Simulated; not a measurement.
# Nb (Im-3m) in the unnamed code: notebook, part 2 of 2

The unnamed code. Earlier steps stand in the parts before.

### 6 Wannier functions, PBEsol+U

Contents of run.py:

```python
import json

import ase.io
import numpy as np
import spglib

import dft as az

atoms = ase.io.read("Nb.cif")
cell, frac, numbers = spglib.find_primitive((atoms.cell[:], atoms.get_scaled_positions(), atoms.numbers), symprec=1e-5)
atoms = ase.Atoms(numbers, cell=cell, scaled_positions=frac, pbc=True)

calculation = (
    az.Crystal.from_ase(atoms)
    .calculation()
    .kpoints(11, 11, 11)
    .functional("pbesol")
    .pseudopotentials(kind="paw", source="jth", xc_functional="pbe")
    .hubbard("Nb", "d", u_eff=7.0)
    .scf(extra_bands=14)
    .occupations(method="fermi_dirac", width=0.1)
    .wannier(mesh=(6, 6, 6), projections=(az.TrialShell(site=0, l="d"), az.TrialShell(site=0, l="s")),
        minimise=True, disentanglement_window=(1.2, 33.2), disentanglement_frozen_window=(4.2, 17.7),
        write_xyz=True)
    .band_table(publish=True)
)
outcome = calculation.run(threads=2, events_out="events.jsonl")

report = outcome.report
for line in open("events.jsonl"):
    event = json.loads(line)
    if event["event"] == "scf_iter":
        d = event["data"]
        print(f"SCF {d['iter']:3d}  HF = {d['harris_foulkes_ev']:.6f} eV  dr2 = {d['dr2_ev']:.2e} eV")
    elif event["event"] in ("relax_step", "md_step"):
        d = event["data"]
        print(f"{event['event']} {d['step']:3d}  E = {d['lagrangian_ev']:.6f} eV")
np.set_printoptions(precision=5, suppress=True, linewidth=110)
print("converged:", report["converged"], "after", report["n_iterations"], "iterations")
print(f"free energy {report['free_energy_ev']:.6f} eV, Fermi level {report['fermi_energy_ev']:.4f} eV")
for key in ("band_edges_ev", "magnetization_mub", "site_moments_mub", "site_moments_nc_mub", "forces_ev_ang",
                "stress_gpa"):
    if report.get(key) is not None:
        print(key, np.array(report[key]), sep="\n")
```

Contents of Nb.cif:

```cif
data_Nb
_cell_length_a 3.32790000
_cell_length_b 3.32790000
_cell_length_c 3.32790000
_cell_angle_alpha 90.00000000
_cell_angle_beta 90.00000000
_cell_angle_gamma 90.00000000
_space_group_name_H-M_alt 'Im-3m'
_space_group_name_Hall '-I 4 2 3'
_space_group_IT_number 229
loop_
_space_group_symop_operation_xyz
'x,y,z'
'-x,-y,-z'
'-y,x,z'
'y,-x,-z'
'-x,-y,z'
'x,y,-z'
'y,-x,z'
'-y,x,-z'
'x,-y,-z'
'-x,y,z'
'-y,-x,-z'
'y,x,z'
'-x,y,-z'
'x,-y,z'
'y,x,-z'
'-y,-x,z'
'z,x,y'
'-z,-x,-y'
'z,-y,x'
'-z,y,-x'
'z,-x,-y'
'-z,x,y'
'z,y,-x'
'-z,-y,x'
'-z,x,-y'
'z,-x,y'
'-z,-y,-x'
'z,y,x'
'-z,-x,y'
'z,x,-y'
'-z,y,x'
'z,-y,-x'
'y,z,x'
'-y,-z,-x'
'x,z,-y'
'-x,-z,y'
'-y,z,-x'
'y,-z,x'
'-x,z,y'
'x,-z,-y'
'-y,-z,x'
'y,z,-x'
'-x,-z,-y'
'x,z,y'
'y,-z,-x'
'-y,z,x'
'x,-z,y'
'-x,z,-y'
'x+1/2,y+1/2,z+1/2'
'-x+1/2,-y+1/2,-z+1/2'
'-y+1/2,x+1/2,z+1/2'
'y+1/2,-x+1/2,-z+1/2'
'-x+1/2,-y+1/2,z+1/2'
'x+1/2,y+1/2,-z+1/2'
'y+1/2,-x+1/2,z+1/2'
'-y+1/2,x+1/2,-z+1/2'
'x+1/2,-y+1/2,-z+1/2'
'-x+1/2,y+1/2,z+1/2'
'-y+1/2,-x+1/2,-z+1/2'
'y+1/2,x+1/2,z+1/2'
'-x+1/2,y+1/2,-z+1/2'
'x+1/2,-y+1/2,z+1/2'
'y+1/2,x+1/2,-z+1/2'
'-y+1/2,-x+1/2,z+1/2'
'z+1/2,x+1/2,y+1/2'
'-z+1/2,-x+1/2,-y+1/2'
'z+1/2,-y+1/2,x+1/2'
'-z+1/2,y+1/2,-x+1/2'
'z+1/2,-x+1/2,-y+1/2'
'-z+1/2,x+1/2,y+1/2'
'z+1/2,y+1/2,-x+1/2'
'-z+1/2,-y+1/2,x+1/2'
'-z+1/2,x+1/2,-y+1/2'
'z+1/2,-x+1/2,y+1/2'
'-z+1/2,-y+1/2,-x+1/2'
'z+1/2,y+1/2,x+1/2'
'-z+1/2,-x+1/2,y+1/2'
'z+1/2,x+1/2,-y+1/2'
'-z+1/2,y+1/2,x+1/2'
'z+1/2,-y+1/2,-x+1/2'
'y+1/2,z+1/2,x+1/2'
'-y+1/2,-z+1/2,-x+1/2'
'x+1/2,z+1/2,-y+1/2'
'-x+1/2,-z+1/2,y+1/2'
'-y+1/2,z+1/2,-x+1/2'
'y+1/2,-z+1/2,x+1/2'
'-x+1/2,z+1/2,y+1/2'
'x+1/2,-z+1/2,-y+1/2'
'-y+1/2,-z+1/2,x+1/2'
'y+1/2,z+1/2,-x+1/2'
'-x+1/2,-z+1/2,-y+1/2'
'x+1/2,z+1/2,y+1/2'
'y+1/2,-z+1/2,-x+1/2'
'-y+1/2,z+1/2,x+1/2'
'x+1/2,-z+1/2,y+1/2'
'-x+1/2,z+1/2,-y+1/2'
loop_
_atom_site_label
_atom_site_type_symbol
_atom_site_symmetry_multiplicity
_atom_site_Wyckoff_symbol
_atom_site_fract_x
_atom_site_fract_y
_atom_site_fract_z
_atom_site_occupancy
Nb1 Nb 2 a 0.0000000000 0.0000000000 0.0000000000 1
```

Potentials or basis: JTH PAW.

Run with:

```sh
$ python run.py
```

What it wrote:

```text
DeckWarning: basis.ecutwfc = 1170 eV, auto-derived from the records' recommended cutoffs: set by Nb (normal level)
DeckWarning: pseudopotentials/Nb.paw: the checks of this Nb dataset prove no rule for summing its radial tables, as where they were carried onto another mesh than they were made on, and Gregory's rule is taken, under which a leading mesh point left out moves its sums only by what lay on the interval it spanned. That does not make them correct, and they differ from Quantum ESPRESSO's on this file; a re-export a fr [...]
PlacementWarning: RAYON_NUM_THREADS=2 ignored (pool sized by the plan → 2); use plan(threads=…)
RunWarning: eigensolver did not converge (k=5): 1 band(s) unlocked after 20 sweeps at ethr=1.00e-12 eV (lowest unlocked band 20, counted from 0; max residual 1.37e-5 eV among the unlocked bands, 1.37e-5 eV over every band); it also stands for any lines of this kind, at other spin channels or k-points, that are folded behind it: those get no warning and are in no list of notices (the docstring of `dft.RunWarning` has the rule; [...]
SCF   1  HF = -4483.461146 eV  dr2 = 1.90e+00 eV
SCF   2  HF = -4482.808640 eV  dr2 = 6.08e-02 eV
SCF   3  HF = -4482.829660 eV  dr2 = 1.19e-02 eV
SCF   4  HF = -4482.884762 eV  dr2 = 2.98e-03 eV
SCF   5  HF = -4482.922728 eV  dr2 = 1.87e-04 eV
SCF   6  HF = -4482.923184 eV  dr2 = 1.98e-06 eV
SCF   7  HF = -4482.923192 eV  dr2 = 3.17e-08 eV
SCF   8  HF = -4482.923192 eV  dr2 = 8.04e-11 eV
converged: True after 8 iterations
free energy -4482.923192 eV, Fermi level 17.1760 eV
magnetization_mub
0.0
```

occupation_matrices:

```text
# The occupation matrices of the corrected shells as a run of the unnamed code 0.0.0 ended. An entry of
# hamiltonian.hubbard.sites starts from them by `starting_ns: <path of this file>`, where that key's refused
# combinations let it.
# Free energy -4482.923192 eV.
# projection_atom_Nb: [Ar 3d10] 4s2 4p6 4d4 5s1 5p0
format: dft-occupation-matrices/1
state: converged
spin: unpolarized
projectors: all-electron-ortho-atomic
projection_frame: null
lattice: # Å
  - [-1.6639499999999998, 1.6639499999999998, 1.6639499999999998]
  - [1.6639499999999998, -1.6639499999999998, 1.6639499999999998]
  - [1.6639499999999998, 1.6639499999999998, -1.6639499999999998]
atoms: # fractions of the lattice vectors
  - {symbol: Nb, position: [0.0, 0.0, 0.0]}
sites: # a site counts the atoms from 0
  - {site: 0, l: d, shell: 4, starting_ns: [{spin: up, occupation_matrix: site0_d}]} # 4.058 electrons, filled orbitals 0
occupation_matrices: # on the real harmonics m = 0, +1, -1, ... of the Cartesian axes; of spinors up first
  site0_d:
    matrix:
      - [0.25272740174978947, 2.3852447794681098e-18, -6.505213034913027e-19, -2.4936649967166602e-18, 3.903127820947816e-18]
      - [1.951563910473908e-18, 0.5078162715311437, -4.336808689942018e-18, 4.336808689942018e-19, 2.168404344971009e-18]
      - [-1.0842021724855044e-18, 1.734723475976807e-18, 0.5078162715311438, 2.168404344971009e-18, -4.336808689942018e-18]
      - [-6.451002926288751e-18, -8.673617379884035e-19, -1.3010426069826053e-18, 0.2527274017497892, -1.4907779871675686e-19]
      - [4.336808689942018e-19, 0.0, -4.336808689942018e-18, 5.963111948670274e-19, 0.5078162715311437]
```

wannier.spreads.toml:

```text
omega_i_ang2 = 7.778207448432436
omega_d_ang2 = 0.1713516104408554
omega_od_ang2 = 1.6592253829799013
omega_total_ang2 = 9.608784441853192
least_projectability = -4.751042595948499e-16
b_vectors_match_mmn = true
n_iter = 55
converged = true
rejected_fitted_steps = 0
dis_converged = true
dis_n_iter = 36
dis_n_moved = 1
dis_level_miss = 0.004929322209647832

[[wannier]]
r = [-0.00000001892623936241805, 0.00000009847724799393919, 0.03171120391999712]
spread = 1.2624499609048074

[[wannier]]
r = [0.00000045443512076991443, 0.1686575575147604, -0.11176044560876322]
spread = 1.487003769779131

[[wannier]]
r = [-0.00000003084982946377502, -0.16865767216548272, -0.11176042599609293]
spread = 1.4870038572277373

[[wannier]]
r = [-0.0000005542642485503396, -0.14020008985796306, 0.09085737608219686]
spread = 1.5423177238064727

[[wannier]]
r = [0.00000006889092455367519, 0.14020007646490826, 0.09085765023828939]
spread = 1.542317798502313

[[wannier]]
r = [0.00000007902276977180122, -1.6639499747991853, 0.8422782005278212]
spread = 2.287691331632806

[[curvature_check]]
after_line_search = 12
omega_tilde_before_ang2 = 1.902847786982825
krylov_steps = 47
lowest_ritz_value_ang2 = -0.05886360137619384
residual_ang2 = 2.4598286603058514e-18
settled = true
first_negative_step = 3
curvature_along_ang2 = -0.09495504557669858
angle_rad = 0.8503440553053323
omega_tilde_after_ang2 = 1.8582639494882387
outcome = "escaped"

[[curvature_check]]
after_line_search = 55
omega_tilde_before_ang2 = 1.8305769934207567
krylov_steps = 36
lowest_ritz_value_ang2 = 0.012023531190934396
residual_ang2 = 1.1922898674653788e-10
settled = true
outcome = "no-negative-curvature"
```

It took 6.6 s on 2 threads of Arm Neoverse V1, shared host; peak memory 0.52 GiB.

Results:

```
Free energy            : -4482.9232 eV
Band gap on the k mesh : none (metal or under the smearing width)
Total Wannier spread   : 9.61 Å² over 6 functions
```

Wannier centres (Å) and spreads (Å²):
```csv
function,x,y,z,spread
1,0.000,0.000,0.032,1.262
2,0.000,0.169,-0.112,1.487
3,0.000,-0.169,-0.112,1.487
4,0.000,-0.140,0.091,1.542
5,0.000,0.140,0.091,1.542
6,0.000,-1.664,0.842,2.288
```

Eigenvalues of the final occupation matrices:
| site | spin | trace | eigenvalues |
| --- | --- | --- | --- |
| site 1 | 1 | 2.03 | 0.25 0.25 0.51 0.51 0.51 |

Caveat: U without spin polarisation on a metal has little footing; the U is typed as a test and isn't derived for this compound; some levels weren't fully converged.

### 7 Elastic constants, PBE, collinear spin, ferromagnetic start

Contents of run.py:

```python
import json

import ase.io
import numpy as np
from ase.calculators.calculator import CalculationFailed, Calculator
from ase.stress import full_3x3_to_voigt_6_stress
from ase.units import GPa

import dft as az

class DftCalculator(Calculator):
    implemented_properties = ["energy", "free_energy", "forces", "stress", "magmom"]

    def calculate(self, atoms, properties, system_changes):
        super().calculate(atoms, properties, system_changes)
        structure = atoms.copy()
        structure.set_constraint()
        structure.set_momenta(None)
        structure.set_masses(None)
        outcome = (
            az.Crystal.from_ase(structure)
            .calculation()
            .basis(xc_grid=2)
            .kpoints(7, 7, 7)
            .functional("pbe")
            .pseudopotentials(kind="nc", accuracy="stringent")
            .spin("collinear")
            .scf(tolerance=2e-10)
            .occupations(method="fermi_dirac", width=0.05)
            .forces()
            .stress()
            .run(threads=2)
        )
        if not outcome.report["converged"]:
            raise CalculationFailed("SCF not converged")
        report = outcome.report
        self.results = {
            "free_energy": report["lagrangian_ev"],
            "energy": report["lagrangian_ev"],
            "forces": np.array(report["forces_ev_ang"]),
            "stress": -GPa * full_3x3_to_voigt_6_stress(report["stress_gpa"]),
            "magmom": report["magnetization_mub"],
        }

np.set_printoptions(precision=5, suppress=True, linewidth=110)
atoms = ase.io.read("POSCAR", format="vasp")
atoms.set_initial_magnetic_moments([0.5])
atoms.calc = DftCalculator()
cell = atoms.cell[:].copy()
pairs = [(0, 0), (1, 1), (2, 2), (1, 2), (0, 2), (0, 1)]
C = np.zeros((6, 6))
for j, (a, b) in enumerate(pairs):
    stress = []
    for e in (0.005, -0.005):
        strain = np.eye(3)
        strain[a, b] += e if a == b else e / 2
        strain[b, a] = strain[a, b]
        atoms.set_cell(cell @ strain, scale_atoms=True)
        stress.append(atoms.get_stress())
    C[:, j] = (stress[0] - stress[1]) / (2 * 0.005) / GPa
print("clamped-ion stress-strain coefficients (GPa, Voigt)", C.round(1), sep="\n")
print(f"Voigt bulk modulus {(C[:3, :3].sum()) / 9:.1f} GPa")
json.dump({"C": C.tolist()}, open("results.json", "w"))
```

Contents of POSCAR:

```
Nb
1.0
   -1.6639500000      1.6639500000      1.6639500000
    1.6639500000     -1.6639500000      1.6639500000
    1.6639500000      1.6639500000     -1.6639500000
Nb
1
Direct
    0.0000000000      0.0000000000      0.0000000000
```

Potentials or basis: PseudoDojo stringent.

Run with:

```sh
$ python run.py
```

Run time: 55 s. Hardware: 2 threads of Arm Neoverse V1, shared host; peak memory 0.46 GiB.

It converged, with:

* Elastic constants C11, C12, C44: 190, 133, -45 GPa
* Voigt bulk modulus: 152 GPa

Elastic tensor in Voigt notation (GPa, in the Cartesian axes of the cell as first typed):
```
190 133 133   0   0   0
133 190 133   0   0   0
133 133 190   0   0   0
  0   0   0 -45   0   0
  0   0   0   0 -45   0
  0   0   0   0   0 -45
```

Caveat: the k mesh is coarse (spacing up to 0.38 Å⁻¹), so the values aren't converged; the elastic tensor has a negative eigenvalue, so either the cell is unstable as it stands or the mesh is too thin; the thresholds are loose for stress.

### 8 The runs side by side

```tsv
task	level	potentials or basis	spin	U	k mesh	cutoff (eV)	smearing	driver	hubbard projectors	double counting	conventional	delta	other keys	mesh quality	gap on the mesh (eV)	pressure (GPa)
electric field gradients	PBE+U	unnamed-code PAW accurate	collinear, zero start	Nb d U = 3 eV	11 × 11 × 11	770	methfessel-paxton 0.15 eV	chain	ortho-atomic (the default)	fll (the default)	-	-	magnetization = spin_polarized True	not flagged	none	-0.1
density of states	BLYP	SSSP precision PAW	off	-	6 × 6 × 6	544	cold 0.05 eV	chain	-	-	yes	-	-	not flagged	none	2.5
Wannier functions	PBEsol+U	JTH PAW	off	Nb d U = 7 eV	11 × 11 × 11	1170	fermi-dirac 0.1 eV	chain	ortho-atomic (the default)	fll (the default)	-	-	-	not flagged	none	-
elastic constants	PBE	PseudoDojo stringent	collinear, ferromagnetic start	-	7 × 7 × 7	1116	fermi-dirac 0.05 eV	calculator	-	-	-	0.005	-	coarse	-	-
```

Alike in all rows: cell as given.

Caveats: some runs use coarse meshes; the U is typed as a test and isn't derived for this compound (some runs); the magnetic or orbital state may not be the lowest (some runs); the potentials were made for another functional, which shifts forces and pressure (some runs); U without spin polarisation on a metal has little footing (some runs); some levels weren't fully converged (some runs); the elastic tensor has a negative eigenvalue, so either the cell is unstable as it stands or the mesh is too thin (some runs); the thresholds are loose for stress (some runs).

Total energies depend on the potentials used, so only differences within one code and one set of settings carry meaning.
